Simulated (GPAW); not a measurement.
Here is a GPAW 26.7.0 calculation.

File run.py:

```python
import json
import numpy as np
from ase import Atoms
from ase.constraints import FixSymmetry
from ase.io import read, write
from ase.optimize import BFGS
from phonopy import Phonopy
from phonopy.structure.atoms import PhonopyAtoms
from gpaw import GPAW, PW

atoms = read('POSCAR')

calc = GPAW(mode=PW(510),
            xc={'name': 'vdW-DF-cx', 'backend': 'libvdwxc'},
            kpts={'size': (8, 8, 8), 'gamma': True},
            occupations={'name': 'fermi-dirac', 'width': 0.05},
            setups={'S': 'v3'},
            nbands=-9,
            convergence={'density': 1e-06, 'eigenstates': 1e-09},
            maxiter=150,
            txt='gpaw.txt')
atoms.calc = calc
atoms.set_constraint(FixSymmetry(atoms))
BFGS(atoms, trajectory='relax.traj', logfile='-').run(fmax=0.005, steps=40)
atoms.set_constraint()
energy = atoms.get_potential_energy()
forces = atoms.get_forces()
calc.write('gs.gpw')
write('result.traj', atoms)
print('Cell:', atoms.cell.cellpar().round(4))
print(atoms.get_scaled_positions().round(5))

def force_constants(scale):
    unit = PhonopyAtoms(symbols=atoms.get_chemical_symbols(), cell=atoms.cell[:] * scale**(1 / 3),
                        scaled_positions=atoms.get_scaled_positions())
    ph = Phonopy(unit, supercell_matrix=np.diag([1, 1, 1]), primitive_matrix=np.eye(3), symprec=1e-4)
    ph.generate_displacements(distance=0.03)
    forces = []
    for i, sc in enumerate(ph.supercells_with_displacements):
        a = Atoms(sc.symbols, cell=sc.cell, scaled_positions=sc.scaled_positions, pbc=True)
        c = GPAW(mode=PW(510),
                 xc={'name': 'vdW-DF-cx', 'backend': 'libvdwxc'},
                 kpts={'size': (8, 8, 8), 'gamma': True},
                 occupations={'name': 'fermi-dirac', 'width': 0.05},
                 setups={'S': 'v3'},
                 nbands=-9,
                 convergence={'density': 1e-06, 'eigenstates': 1e-09},
                 maxiter=150,
                 txt=f'disp-{scale:.3f}-{i:02d}.txt')
        a.calc = c
        f = a.get_forces()
        forces.append(f - f.mean(axis=0))
        print(f'displacement {i}: drift', f.mean(axis=0).round(5), flush=True)
    ph.forces = forces
    ph.produce_force_constants()
    ph.symmetrize_force_constants()
    return ph

qpoints = [[0.0, 0.0, 0.0]]
results = {}
for scale in [1.0]:
    ph = force_constants(scale)
    ph.run_qpoints(qpoints)
    nu = ph.qpoints.frequencies * 33.35641  # THz to cm^-1
    results[f'{scale:.3f}'] = nu.tolist()
    for qp, f in zip(qpoints, nu):
        print(scale, np.round(qp, 4), f.round(2))
json.dump(results, open('phonons.json', 'w'))
```

Contents of POSCAR:

```
HgS
1.0
    0.0000000000      2.9258500000      2.9258500000
    2.9258500000      0.0000000000      2.9258500000
    2.9258500000      2.9258500000      0.0000000000
Hg S
1 1
Direct
    0.0000000000      0.0000000000      0.0000000000
    0.7500000000      0.7500000000      0.7500000000
```

Potentials or basis: GPAW PAW data sets (gpaw-data 1.2.1), newer versions, pw.

Launch:

```console
$ OMP_NUM_THREADS=1 python run.py
```

(1) What does it give for the highest phonon frequency at Γ?

(2) Predict the band gap on the k mesh.

Answers

(1) 193 cm⁻¹.

(2) none (metal or under the smearing width).

Run time: the vdW-DF-cx phonon run behind this needed 4.1 min of wall time on one thread of Arm Neoverse V1. The host was shared with other jobs.
